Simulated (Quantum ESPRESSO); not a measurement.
Crystal: PdPt.

```
Pt Pd
1.0
     1.38340    0.79871    4.56037
    -1.38340    0.79871    4.56037
     0.00000   -1.59741    4.56037
Pt Pd
1 1
Direct
  0.50000 0.50000 0.50000
  0.00000 0.00000 0.00000
```

The cell comes from a database or a generator and needn't be the stable form of this composition.

- Program: Quantum ESPRESSO 7.5
- Task: relaxation of cell and atoms
- Functional: PBEsol
- Dispersion: rVV10
- Potentials or basis: GBRV 1.5 PBEsol
- Cutoff: 612 eV
- Density cutoff: 4898 eV
- k mesh: 9 × 9 × 9
- Occupations: fermi-dirac, width 0.05 eV
- Spin: no spin polarisation

At the start: pressure -12.6 GPa; volume 15.12 Å³/atom.

Question: How do energy, volume and symmetry change on relaxing?

Answer: Over 6 steps the energy falls by 29.8 meV/atom and the volume is 14.35 Å³/atom (-5.1 %); space group R-3m (No. 166, to 0.05 Å).

The path:
```tsv
step	energy change (eV)	largest force (eV/Å)	pressure (GPa)	volume (Å³)
1	0.0000	0.0000	-12.65	30.23
2	-0.0446	0.0000	-6.88	29.47
3	-0.0590	0.0000	0.71	28.63
4	-0.0594	0.0000	-0.02	28.70
5	-0.0594	0.0000	-0.06	28.71
6	-0.0595	0.0000	-0.05	28.70
```

Final structure:
```cif
data_structure
_symmetry_space_group_name_H-M 'P 1'
_symmetry_Int_Tables_number 1
_cell_length_a 4.7372
_cell_length_b 4.7372
_cell_length_c 4.7372
_cell_angle_alpha 33.411
_cell_angle_beta 33.411
_cell_angle_gamma 33.411
_cell_volume 28.70
loop_
_atom_site_label
_atom_site_type_symbol
_atom_site_fract_x
_atom_site_fract_y
_atom_site_fract_z
_atom_site_occupancy
Pt1 Pt 0.50000 0.50000 0.50000 1
Pd1 Pd 0.00000 0.00000 0.00000 1
```

Caveat: rVV10's parameter b was fitted to another functional; pairwise dispersion overbinds metals, which lowers pressure and volume.

Cost: the Quantum ESPRESSO run behind this (2 atoms in its input) took 4.5 min of wall time on 2 MPI ranks of Arm Neoverse V2. The host was shared, so the time is rough.
